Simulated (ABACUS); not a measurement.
Here is an ABACUS 3.10.1 calculation.

File INPUT:

```
INPUT_PARAMETERS
suffix              SnS
calculation         scf
basis_type          pw
pseudo_dir          ./
symmetry            1
dft_functional      pbe
ecutwfc             73
pseudo_rcut         10
nspin               1
nbands              48
ks_solver           dav
smearing_method     fd
smearing_sigma      0.00367493
scf_thr             1e-08
scf_nmax            100
mixing_type         broyden
mixing_beta         0.7
cal_force           1
cal_stress          1
kpar                4
```

The input STRU:

```
ATOMIC_SPECIES
Sn 118.7100 Sn.upf
S 32.0600 S.upf

LATTICE_CONSTANT
1.8897261246

LATTICE_VECTORS
11.2000000000 0.0000000000 0.0000000000
0.0000000000 3.9870000000 0.0000000000
0.0000000000 0.0000000000 4.3340000000

ATOMIC_POSITIONS
Direct

Sn
0.0
4
0.8773280000 0.7504380000 0.8735710000 1 1 1
0.6189860000 0.2558100000 0.3785140000 1 1 1
0.3814340000 0.7460680000 0.6268650000 1 1 1
0.1199160000 0.2522730000 0.1150420000 1 1 1

S
0.0
4
0.1525180000 0.7418980000 0.5267700000 1 1 1
0.3454980000 0.2450280000 0.0160570000 1 1 1
0.6477310000 0.7399520000 0.9675110000 1 1 1
0.8562270000 0.2606230000 0.4807950000 1 1 1
```

File KPT:

```
K_POINTS
0
Gamma
3 7 6 0 0 0
```

Potentials or basis: PseudoDojo NC SR 0.4.1 PBE standard, plane waves.

The run is started by

```bash
$ OMP_NUM_THREADS=1 mpirun -np 4 abacus > log
```

(1) Estimate the pressure.

(2) Predict the largest force.

## Answers

(1) 2.8 GPa.

(2) 0.645 eV/Å.

Caveat: there are fewer bands than atomic start orbitals, so a level may be missed at k points of high symmetry.

Cost: the PBE single point behind this (8 atoms in its input) took 1.7 min of wall time on 4 MPI ranks of AMD EPYC 9R45 (Zen 5). The host was shared with other jobs.
